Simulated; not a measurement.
## Ba on a Zn site in ZnO, calculated

All numbers are calculated (PBE, no spin polarisation, no spin-orbit coupling; PAW set soft_2, 420 eV, k-mesh 2×2×2 shifted by half a step), not measured.

The relaxed host crystal (Kohn–Sham gap 0.74 eV):

```xyz
4
Lattice="3.2794 0.0000 0.0000 -1.6397 2.8400 0.0000 0.0000 0.0000 5.2932" Properties=species:S:1:pos:R:3 pbc="T T T"
Zn    1.6397    0.9467    2.6498
Zn    0.0000    1.8934    0.0032
O     1.6397    0.9467    4.6564
O     0.0000    1.8934    2.0099
```

Supercell of 64 atoms, rows of the matrix [[3,1,1],[-3,-1,1],[-1,-3,-1]] times the cell vectors; Ba on a Zn site at (0.667, 0.333, 0.501) in fractions of the cell above. Atoms are relaxed at the host's cell.

Distances from the Ba atom (Å), by shell of the perfect crystal:

| shell | perfect crystal | relaxed, charge 0 |
| --- | --- | --- |
| 4 O | 2.00 | 2.45 (2.44 to 2.48) |
| 12 Zn | 3.27 (3.25 to 3.28) | 3.39 (3.37 to 3.41) |
| 1 O | 3.29 | 3.23 |

```tsv
charge	gap of the cell on the mesh (eV)	carriers
0	1.74	none in the bands
```

On this mesh the host's own supercell has a gap of 1.66 eV.

Formation energy of the neutral defect: -1.08 eV, taking atoms from and to the elements' standard states (no corrections for gases), so it belongs to those chemical potentials alone.

A negative value doesn't mean that the atoms enter by themselves: with the elements as reservoirs, compounds of them would form first.

Caveats: semilocal functionals make gaps too small, which shifts levels too; small supercell, so energies and levels can be off by tenths of an eV; the atoms kept the symmetry of the start, so a distorted state could lie lower.

Ba replaces Zn isovalently: both are divalent, so the neutral substitution supplies no carriers, and the gap on the mesh gives no sign of a deep defect state. The main effect is size. The four nearest oxygens move out from 2.00 to 2.45 Å, while the surrounding Zn shell expands far less, so the misfit is taken up largely by displacing oxygen against its Zn neighbours. Even so, the Ba–O contacts remain shorter than in barium oxide, which suggests that the host still compresses Ba, although lower coordination also favours shorter bonds. The further oxygen at 3.23 Å moves slightly inward but is at most weakly bound.

The negative formation energy probably reflects the stronger affinity of Ba than Zn for oxygen, which outweighs the elastic cost; it is no sign of a good fit to the site. The small rise in gap from 1.66 to 1.74 eV doesn't establish a wider fundamental gap, because the shifted mesh misses the band edges at the zone centre.

Run times: 4 of the runs behind this (inputs of 4 to 64 atoms) took 1.6 s to 4.7 min of wall time each, on 8 threads of Arm Neoverse V2. Among them: PBE cell relaxation (4 atoms), 6.7 s; PBE single point (64 atoms), 50 s; PBE relaxation (64 atoms), 4.7 min. Launch command: `dft run input.yaml --threads 8 --pin off --max-ram 16384MiB --backend cpu --events-out ev --progress --plain --runs-dir out`. Each time covers all that its run computed. The machines were shared, and the program was a development build.
